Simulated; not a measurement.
## What moves the field gradients of MgTeH₁₂O₉?

Cell of run 1: a computed structure from the Materials Project (it need not be an observed phase).

```cif
data_MgTeH12O9
_symmetry_space_group_name_H-M 'R3:H'
_symmetry_Int_Tables_number 146
_cell_length_a 9.0475
_cell_length_b 9.0475
_cell_length_c 9.0344
_cell_angle_alpha 90.000
_cell_angle_beta 90.000
_cell_angle_gamma 120.000
loop_
_atom_site_label
_atom_site_type_symbol
_atom_site_symmetry_multiplicity
_atom_site_Wyckoff_symbol
_atom_site_fract_x
_atom_site_fract_y
_atom_site_fract_z
Mg Mg 3 a 0.0000 0.0000 0.9935
Te Te 3 a 0.0000 0.0000 0.4617
H3 H 9 b 0.6432 0.7161 0.5425
H6 H 9 b 0.1851 0.0220 0.7420
H9 H 9 b 0.3735 0.2363 0.4991
H12 H 9 b 0.4767 0.4430 0.4858
O15 O 9 b 0.5180 0.6581 0.5169
O18 O 9 b 0.4788 0.3379 0.4583
O21 O 9 b 0.2052 0.0585 0.5643
```

One atom of each set is listed; the run and its k-mesh use a cell of 23 atoms with edges of 6.03, 6.03, 6.03 Å.

All runs are DFT with the program (plane waves and PAW, scalar-relativistic unless spin–orbit coupling is named, Γ-centred meshes, Fermi–Dirac smearing where given) in this cell.

Run 1: PBE, atoms as given; 420 eV, 4×4×4 k-points, smearing 0.02 eV.
Run 2: r2SCAN, atoms as given; 500 eV, 4×4×4 k-points, smearing 0.02 eV.
Run 3: PBE with spin–orbit coupling, atoms as given; 420 eV, 4×4×4 k-points, smearing 0.02 eV.

| run | Te V_zz (η) | H9 V_zz (η) | O15 V_zz (η) | O18 V_zz (η) | O21 V_zz (η) |
| --- | --- | --- | --- | --- | --- |
| 1 | -41.4 (0.00) | 2.67 (0.15) | -11.04 (0.77) | -13.47 (0.72) | 10.16 (0.10) |
| 2 | -43.2 (0.00) | 2.57 (0.15) | -11.41 (0.77) | -13.78 (0.73) | 10.57 (0.09) |
| 3 | ? | ? | ? | ? | ? |

V_zz in 10²¹ V/m²; 5 of the 9 sets of like atoms are followed.

Question: Estimate the row of run 3.

Answer: Te: -41.6 (0.00); H9: 2.67 (0.15); O15: -11.04 (0.77); O18: -13.47 (0.72); O21: 10.24 (0.10). It lies nearest to run 1, from whose tensors on these sites it differs by 0.22 at most (largest principal value of the difference, on Te). Taken one at a time, the functional (r2SCAN with its higher cutoff) moves the tensors on these sites by up to 1.84 (largest principal value of the change, on Te), spin–orbit coupling by 0.22 (Te).

The lattice is static: at room temperature water may turn and average the couplings of its hydrogen. In run 2 the atoms aren't at the calculated equilibrium (largest force 0.86 eV/Å).

Timing: 3 timed runs behind this (inputs of 23 atoms) needed 32 s to 3.9 min of wall time each, on one thread of Arm Neoverse V2. Launch command: `dft run input.yaml --threads 1 --pin off --max-ram 2560MiB --backend cpu --events-out ev --progress --plain --runs-dir out`. The hosts were shared, so the times are rough. The program was a development build.
